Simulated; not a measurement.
# NiS2: how the settings move a single-point run

How sensitive is a single-point run of NiS2 to its settings? A reference run comes first, then four runs with altered input.

Computed with an electronic-structure code (reference: DFT, PBEsol, plane waves, PAW, unless a step's input says otherwise).

5 further runs of the same task are left out: 1 for a known fault of the program, 4 that didn't finish.

**1. The starting structure**

It takes space group P2_1/c (No. 14, monoclinic). Conventional cell: a = 3.491 Å, b = 5.547 Å, c = 5.746 Å, α = 90.00°, β = 127.31°, γ = 90.00°. Around Ni (site symmetry -1) lie 6 S at 2.31 to 2.36 Å. S (site symmetry 1) has 1 S at 2.07 Å and 3 Ni at 2.31 to 2.36 Å as nearest neighbours.

Structure file:

```cif
data_structure
_symmetry_space_group_name_H-M 'P 1'
_symmetry_Int_Tables_number 1
_cell_length_a 3.4914
_cell_length_b 5.5473
_cell_length_c 4.5704
_cell_angle_alpha 90.000
_cell_angle_beta 90.113
_cell_angle_gamma 90.000
_cell_volume 88.52
loop_
_atom_site_label
_atom_site_type_symbol
_atom_site_fract_x
_atom_site_fract_y
_atom_site_fract_z
_atom_site_occupancy
Ni1 Ni 0.75000 0.83335 0.75000 1
Ni2 Ni 0.25000 0.33335 0.25000 1
S1 S 0.24995 0.94446 0.43222 1
S2 S 0.74995 0.22223 0.93222 1
S3 S 0.25005 0.72223 0.06778 1
S4 S 0.75005 0.44446 0.56778 1
```

**2. Baseline**

input.yaml

```yaml
crystal:
  lattice:
    - [3.4261412234, 0.0, 0.6720185228]
    - [0.0, 5.5472797779, 0.0]
    - [-0.8885434469, 0.0, 4.48318691]
  atoms:
    - { symbol: Ni, position: [0.75, 0.83334679, 0.75] }
    - { symbol: Ni, position: [0.25, 0.33334679, 0.25] }
    - { symbol: S, position: [0.2499549696, 0.9444613322, 0.4322215264] }
    - { symbol: S, position: [0.7499549696, 0.2222322478, 0.9322215264] }
    - { symbol: S, position: [0.2500450304, 0.7222322478, 0.0677784736] }
    - { symbol: S, position: [0.7500450304, 0.4444613322, 0.5677784736] }
kpoints:
  mp_grid: { grid: [6, 4, 4] }
hamiltonian:
  xc: pbesol
scf:
  occupations: { method: fermi_dirac, width: 0.02 }
  n_extra_bands: 5
output:
  forces: true
  stress: true
  eigenvalues: true
  write_density: true
  write_potential: true
  elf: true
  volumetric_format: npy
```

Started as:

```console
dft run input.yaml --threads 4 --pin off --max-ram 4608MiB --backend cpu --events-out ev --progress --plain --runs-dir out
```

From the output:

```text
[...]
Basis set: ecut = 420 eV, 1727 PW (Γ), exchange–correlation on 48×80×64 points (8 copies of the dense FFT grid, shifted against one another)
[...]
k-points: 42 of 96
[...]
SCF iter   1: F=—  HF=-15151.688542 eV  |F-HF|=—  |Δ(HF+E_count)|=         —  Δρ=1.20e-2  dr2=5.30e-2  ethr=1.77e-3  ⟨swp⟩=7.2  Hψ=6410  notcnv=0
preconditioner: auto → Resta (q_TF=auto, 2.557 Å⁻¹)  ε∞=13.0  [insulator: Δε(μ)=0.067 eV  Ē_g=7.573 eV  σ=0.020 eV  W_gap=0.63  n_scr=28 (ndim 8)  ℏωp=26.2 eV  f_vac=0.000  D(μ)=2.06/eV (n_scr^D=10)  ε∞_Penn≈13.0]
SCF iter   2: F=—  HF=-15151.674639 eV  |F-HF|=—  |Δ(HF+E_count)|=   1.39e-2  Δρ=3.50e-3  dr2=6.79e-3  ethr=8.83e-5  ⟨swp⟩=2.3  Hψ=2690  notcnv=0  defer=14
[...]
SCF iter   6: F=—  HF=-15151.673130 eV  |F-HF|=—  |Δ(HF+E_count)|=   9.56e-7  Δρ=1.94e-5  dr2=2.95e-7  ethr=5.93e-9  ⟨swp⟩=2.4  Hψ=2609  notcnv=0  defer=16
SCF iter   7: F=-15151.673130 eV  HF=-15151.673130 eV  |F-HF|=7.79e-8  |Δ(HF+E_count)|=   8.46e-8  Δρ=1.11e-5  dr2=9.79e-8  ethr=1.67e-10  ⟨swp⟩=9.1  Hψ=9886  notcnv=0
[...]
SCF converged after 7 iterations
Free energy (F): -15151.673130 eV
[...]
E sigma→0 (E₀):  -15151.671415 eV
[...]
Fermi energy:    11.314508 eV
[...]
  P = ⅓ Tr σ = -2.8095 GPa (-28.095 kbar)
[...]
```

It took 7.2 s on 4 threads of Intel Xeon at 2.50GHz (Skylake/Cascade Lake), shared host; peak memory 0.47 GiB.

**3. A run with other settings**

input.yaml: that of step 2 with these lines changed.

```diff
@@ -17,3 +17,3 @@
 scf:
-  occupations: { method: fermi_dirac, width: 0.02 }
+  occupations: { method: fixed }
   n_extra_bands: 5
@@ -23,5 +23 @@
   eigenvalues: true
-  write_density: true
-  write_potential: true
-  elf: true
-  volumetric_format: npy
```

Started as:

```console
dft run input.yaml --threads 4 --pin off --max-ram 4608MiB --backend cpu --events-out ev --progress --plain --runs-dir out
```

What it wrote, shortened:

```text
Warning: RAYON_NUM_THREADS=4 ignored (pool sized by the plan → 4); use --threads N
scf.n_extra_bands = 5 over 30 filled bands (N_el = 60.0): the run solves 35 bands
[...]
Pseudopotentials: kind: paw
Pseudopotential: Ni, paw, valence charge 18, recommended cutoff 420 eV (normal), Ni.paw
Pseudopotential: S, paw, valence charge 6, recommended cutoff 420 eV (normal), S.paw
Functional definition: PBEsol
[...]
Crystal: 6 atoms, lattice volume = 88.519 Å³
Basis set: ecut = 420 eV, 1727 PW (Γ), exchange–correlation on 48×80×64 points (8 copies of the dense FFT grid, shifted against one another)
Bands: 35, of which v1, the nominal top of the filled ones, is band 30 counted from 1 (29 counted from 0)
Symmetry: 4 space group operations
Space group: P21/c (ITA 14), of the structure as read, at distance tolerance 4.5e-5 Å
k-points: 42 of 96
[...]
SCF iter   1: F=—  HF=-15151.438052 eV  |F-HF|=—  |Δ(HF+E_count)|=         —  Δρ=1.49e-2  dr2=8.89e-2  ethr=1.77e-3  ⟨swp⟩=4.9  Hψ=5404  notcnv=0  defer=124
[...]
SCF iter   9: F=-15151.418451 eV  HF=-15151.418451 eV  |F-HF|=1.00e-8  |Δ(HF+E_count)|=   1.75e-8  Δρ=4.41e-6  dr2=9.87e-9  ethr=1.67e-10  ⟨swp⟩=9.6  Hψ=6987  notcnv=0
[...]
SCF converged after 9 iterations
Free energy (F): -15151.418451 eV
[...]
E sigma→0 (E₀):  -15151.418451 eV
Fermi energy:    12.708478 eV
[...]
--- Forces (eV/Å), atoms counted from 1 ---
  atom   1  Ni    -0.00000000     0.00000000     0.00000000
  atom   2  Ni     0.00000000     0.00000000     0.00000000
  atom   3  S     -0.08387888     0.23701665     0.41992672
  atom   4  S     -0.08387888    -0.23701665     0.41992672
  atom   5  S      0.08387888    -0.23701665    -0.41992672
  atom   6  S      0.08387888     0.23701665    -0.41992672
[...]
--- Stress (GPa, compression-positive) ---
       -1.367334      -0.000000       0.255090
       -0.000000      -2.421658       0.000000
        0.255090       0.000000      -2.758968
  P = ⅓ Tr σ = -2.1827 GPa (-21.827 kbar)
--- Band table (eV; the first three rows and the last of 42) ---
[...]
```

Wall time 6.5 s (4 threads of Intel Xeon at 2.50GHz (Skylake/Cascade Lake), shared host); peak memory 0.47 GiB.

**4. A look at that input**

The run converged and reported no error, with warnings (band overlap at count, metallic iterate). Convergence says nothing about whether the input makes sense.

Look at the input: scf.occupations.method is fixed; scf.occupations.width is missing. The risk: fixed occupations where they can't hold. The run converged, but that does not make its result sound.

The way back: set scf.occupations.method to fermi_dirac and scf.occupations.width to 0.02.

Changing the smearing moves the energy by +42.2 meV/atom (σ→0 values), and the pressure goes from -2.8 to -2.2 GPa and the largest force goes from 0.20 to 0.49 eV/Å.

**5. Changed: dr2_threshold 1.0e-12**

input.yaml: that of step 2 with these lines changed.

```diff
@@ -19,2 +19,4 @@
   n_extra_bands: 5
+  convergence: { dr2_threshold: 1.0e-12 }
+  max_iter: 75
 output:
@@ -23,5 +25 @@
   eigenvalues: true
-  write_density: true
-  write_potential: true
-  elf: true
-  volumetric_format: npy
```

Started as:

```console
dft run input.yaml --threads 4 --pin off --max-ram 4608MiB --backend cpu --events-out ev --progress --plain --runs-dir out
```

What it wrote, shortened:

```text
Warning: RAYON_NUM_THREADS=4 ignored (pool sized by the plan → 4); use --threads N
scf.n_extra_bands = 5 over 30 filled bands (N_el = 60.0): the run solves 35 bands
[...]
Pseudopotentials: kind: paw
Pseudopotential: Ni, paw, valence charge 18, recommended cutoff 420 eV (normal), Ni.paw
Pseudopotential: S, paw, valence charge 6, recommended cutoff 420 eV (normal), S.paw
Functional definition: PBEsol
[...]
Crystal: 6 atoms, lattice volume = 88.519 Å³
Basis set: ecut = 420 eV, 1727 PW (Γ), exchange–correlation on 48×80×64 points (8 copies of the dense FFT grid, shifted against one another)
Bands: 35, of which v1, the nominal top of the filled ones, is band 30 counted from 1 (29 counted from 0)
Symmetry: 4 space group operations
Space group: P21/c (ITA 14), of the structure as read, at distance tolerance 4.5e-5 Å
k-points: 42 of 96
[...]
SCF iter   1: F=—  HF=-15151.688542 eV  |F-HF|=—  |Δ(HF+E_count)|=         —  Δρ=1.20e-2  dr2=5.30e-2  ethr=1.77e-3  ⟨swp⟩=7.2  Hψ=6410  notcnv=0
[...]
SCF iter  12: F=-15151.673130 eV  HF=-15151.673130 eV  |F-HF|=5.46e-12  |Δ(HF+E_count)|=  3.64e-12  Δρ=3.14e-8  dr2=2.28e-13  ethr=1.00e-12  ⟨swp⟩=6.3  Hψ=5852  notcnv=0
[...]
SCF converged after 12 iterations
Free energy (F): -15151.673130 eV
[...]
E sigma→0 (E₀):  -15151.671415 eV
Entropy (-TS):   -0.003429 eV (-0.572 meV/atom)
Fermi energy:    11.314384 eV
[...]
--- Forces (eV/Å), atoms counted from 1 ---
  atom   1  Ni    -0.00000000     0.00000000     0.00000000
  atom   2  Ni     0.00000000     0.00000000     0.00000000
  atom   3  S     -0.03572310     0.07439800     0.18142909
  atom   4  S     -0.03572310    -0.07439800     0.18142909
  atom   5  S      0.03572310    -0.07439800    -0.18142909
  atom   6  S      0.03572310     0.07439800    -0.18142909
[...]
--- Stress (GPa, compression-positive) ---
       -2.298096      -0.000000       0.078204
       -0.000000      -3.509375       0.000000
        0.078204       0.000000      -2.619118
  P = ⅓ Tr σ = -2.8089 GPa (-28.089 kbar)
--- Band table (eV; the first three rows and the last of 42) ---
[...]
```

Run time: 7.2 s. Hardware: 4 threads of Intel Xeon at 2.50GHz (Skylake/Cascade Lake), shared host; peak memory 0.46 GiB.

With the changed convergence setting the energy agrees within 0.5 meV/atom.

**6. Changing settings: occupations.method cold, occupations.width 0.5**

input.yaml: that of step 2 with these lines changed.

```diff
@@ -17,3 +17,3 @@
 scf:
-  occupations: { method: fermi_dirac, width: 0.02 }
+  occupations: { method: cold, width: 0.5 }
   n_extra_bands: 5
@@ -23,5 +23 @@
   eigenvalues: true
-  write_density: true
-  write_potential: true
-  elf: true
-  volumetric_format: npy
```

Started as:

```console
dft run input.yaml --threads 4 --pin off --max-ram 4608MiB --backend cpu --events-out ev --progress --plain --runs-dir out
```

What it wrote, shortened:

```text
Warning: RAYON_NUM_THREADS=4 ignored (pool sized by the plan → 4); use --threads N
scf.n_extra_bands = 5 over 30 filled bands (N_el = 60.0): the run solves 35 bands
[...]
Pseudopotentials: kind: paw
Pseudopotential: Ni, paw, valence charge 18, recommended cutoff 420 eV (normal), Ni.paw
Pseudopotential: S, paw, valence charge 6, recommended cutoff 420 eV (normal), S.paw
Functional definition: PBEsol
[...]
Crystal: 6 atoms, lattice volume = 88.519 Å³
Basis set: ecut = 420 eV, 1727 PW (Γ), exchange–correlation on 48×80×64 points (8 copies of the dense FFT grid, shifted against one another)
Bands: 35, of which v1, the nominal top of the filled ones, is band 30 counted from 1 (29 counted from 0)
Symmetry: 4 space group operations
Space group: P21/c (ITA 14), of the structure as read, at distance tolerance 4.5e-5 Å
k-points: 42 of 96
[...]
SCF converged after 8 iterations
Stability not checked: this state was not tested for a lower state beside it, because cold or Methfessel-Paxton smearing, or corrected tetrahedra, fill the levels in a way that the test cannot read (fill_not_monotonic; see scf.lower_state_search)
Free energy (F): -15151.633386 eV
[...]
E sigma→0 (E₀):  -15151.619910 eV
Entropy (-TS):   -0.040427 eV (-6.738 meV/atom)
Fermi energy:    11.341795 eV
[...]
--- Forces (eV/Å), atoms counted from 1 ---
  atom   1  Ni    -0.00000000     0.00000000     0.00000000
  atom   2  Ni     0.00000000     0.00000000     0.00000000
  atom   3  S     -0.06032761     0.16036893     0.30643965
  atom   4  S     -0.06032761    -0.16036893     0.30643965
  atom   5  S      0.06032761    -0.16036893    -0.30643965
  atom   6  S      0.06032761     0.16036893    -0.30643965
[...]
--- Stress (GPa, compression-positive) ---
       -2.615728      -0.000000      -0.034712
       -0.000000      -2.726438       0.000000
       -0.034711       0.000000      -2.312948
  P = ⅓ Tr σ = -2.5517 GPa (-25.517 kbar)
--- Band table (eV; the first three rows and the last of 42) ---
[...]
```

It took 5.1 s on 4 threads of Intel Xeon at 2.50GHz (Skylake/Cascade Lake), shared host; peak memory 0.47 GiB.

Changing the smearing moves the energy by +8.6 meV/atom (σ→0 values), and the largest force goes from 0.20 to 0.35 eV/Å.

**7. Changed: mp_grid.grid [4, 2, 4], exchange pbe, correlation pbe, coeff 0.1**

input.yaml: that of step 2 with these lines changed.

```diff
@@ -13,5 +13,5 @@
 kpoints:
-  mp_grid: { grid: [6, 4, 4] }
+  mp_grid: { grid: [4, 2, 4] }
 hamiltonian:
-  xc: pbesol
+  xc: { exchange: pbe, correlation: pbe, exx: { coeff: 0.1 } }
 scf:
@@ -23,5 +23 @@
   eigenvalues: true
-  write_density: true
-  write_potential: true
-  elf: true
-  volumetric_format: npy
```

Started as:

```console
dft run input.yaml --threads 4 --pin off --max-ram 4608MiB --backend cpu --events-out ev --progress --plain --runs-dir out
```

What it wrote, shortened:

```text
Warning: output.stress: scf.convergence.dr2_threshold = 1e-7 eV (the SCF's general default) is looser than the 6e-10 eV advised for a printed stress (1e-10 eV for each atom of the cell: 6). What an SCF threshold leaves in a stress goes as its square root, and in the free energy as the [...]
Warning: output.stress: scf.exx.energy_threshold = 1e-6 eV is looser than the 6e-8 eV advised for a stress under a hybrid functional (1e-8 eV for each atom of the cell: 6). Every SCF of the exchange loop can meet its threshold on dr2 while the loop round them stops early: no threshold on [...]
Warning: RAYON_NUM_THREADS=4 ignored (pool sized by the plan → 4); use --threads N
scf.n_extra_bands = 5 over 30 filled bands (N_el = 60.0): the run solves 35 bands
[...]
Pseudopotentials: kind: paw
Pseudopotential: Ni, paw, valence charge 18, recommended cutoff 420 eV (normal), Ni.paw
Pseudopotential: S, paw, valence charge 6, recommended cutoff 420 eV (normal), S.paw
Functional definition: unnamed
[...]
Crystal: 6 atoms, lattice volume = 88.519 Å³
Basis set: ecut = 420 eV, 1727 PW (Γ), exchange–correlation on 48×80×64 points (8 copies of the dense FFT grid, shifted against one another)
[...]
hybrid outer 2: dexx = +5.216e-5 eV, tail = 6.06e-8 eV, Δε = 1.93e-3 eV (about 5.88e-5 eV left of the loop's levels), ΔF = 5.27e-3 eV/Å (tail 4.27e-4)
hybrid SCF converged: 2 outer / 28 inner (+11 warm-up), last move |dexx| = 5.22e-5 eV, tail = 6.06e-8 eV
Stability not checked: this state was not tested for a lower state beside it, because the functional holds exact exchange (a hybrid, or Hartree-Fock), whose exchange loop this test does not read (fock_operator; see scf.lower_state_search)
Free energy (F): -15288.310592 eV
Frozen-core exchange: fock
[...]
E sigma→0 (E₀):  -15288.309613 eV
Entropy (-TS):   -0.001958 eV (-0.326 meV/atom)
Fermi energy:    11.353318 eV
[...]
--- Forces (eV/Å), atoms counted from 1 ---
  atom   1  Ni    -0.00000000     0.00000000     0.00000000
  atom   2  Ni     0.00000000     0.00000000     0.00000000
  atom   3  S     -0.02425625    -0.01897208     0.11331876
  atom   4  S     -0.02425625     0.01897208     0.11331876
  atom   5  S      0.02425625     0.01897208    -0.11331876
  atom   6  S      0.02425625    -0.01897208    -0.11331876
[...]
--- Stress (GPa, compression-positive) ---
        0.222279       0.000000      -0.011877
        0.000000       5.395204       0.000000
       -0.011877       0.000000      -0.285642
  P = ⅓ Tr σ = 1.7773 GPa (17.773 kbar)
--- Band table (eV; the first three rows and the last of 20) ---
[...]
```

Run time: 85 s. Hardware: 4 threads of Intel Xeon at 2.50GHz (Skylake/Cascade Lake), shared host; peak memory 1.5 GiB.

Total energies don't compare across a change of functional; the pressure goes from -2.8 to 1.8 GPa and the largest force goes from 0.20 to 0.12 eV/Å. The k-point mesh changed too.

**8. Side by side**

```csv
run,ending,energy change,pressure (GPa),gap (eV),force (eV/Å),cycles,time
reference,converged,0,-2.8,0.00,0.20,7,7.2 s
"1: occupations.method fixed, width left out",converged,+42.2 meV/atom (σ→0),-2.2,0.00,0.49,9,6.5 s
2: dr2_threshold 1.0e-12,converged,0.0 meV/atom,-2.8,0.00,0.20,12,7.2 s
"3: occupations.method cold, occupations.width 0.5",converged,+8.6 meV/atom (σ→0),-2.6,0.00,0.35,8,5.1 s
"4: mp_grid.grid [4, 2, 4], exchange pbe, correlation pbe, coeff 0.1",converged,not comparable,1.8,0.00,0.12,39,85 s
```

Times don't compare one to one where runs were asked for different outputs or read a saved state (see the inputs); cycles may leave out searches for a lower state.

Residual by cycle in the longest SCF loop of each run; runs are numbered as in the table. The quantity is the density residual dr2, in eV.

```csv
cycle,reference,run 1,run 2,run 3,run 4
1,0.053,0.0889,0.053,0.059,0.346
2,0.00679,0.19,0.00679,0.00709,2.39
4,6.5e-5,5.9e-4,6.5e-5,7.0e-5,0.00171
5,3.6e-6,4.2e-5,3.6e-6,4.2e-6,7.2e-4
7,9.8e-8,5.6e-6,9.8e-8,2.5e-7,8.8e-4
8,-,2.3e-7,1.6e-9,7.3e-9,7.8e-4
10,-,-,7.5e-11,-,0.00141
11,-,-,2.4e-12,-,7.0e-4
13,-,-,-,-,7.3e-4
14,-,-,-,-,2.3e-4
16,-,-,-,-,8.1e-5
17,-,-,-,-,7.3e-6
```

What this shows: Run 1 forced a fixed filling on bands that overlap, as the log warns, so it is not on the ground state. Of the variants the dearest is «mp_grid.grid [4, 2, 4], exchange pbe, correlation pbe, coeff 0.1» (85 s), the cheapest «occupations.method cold, occupations.width 0.5» (5.1 s), on a shared host. The reference has no spin polarisation; with Ni present, a magnetic state may lie lower.
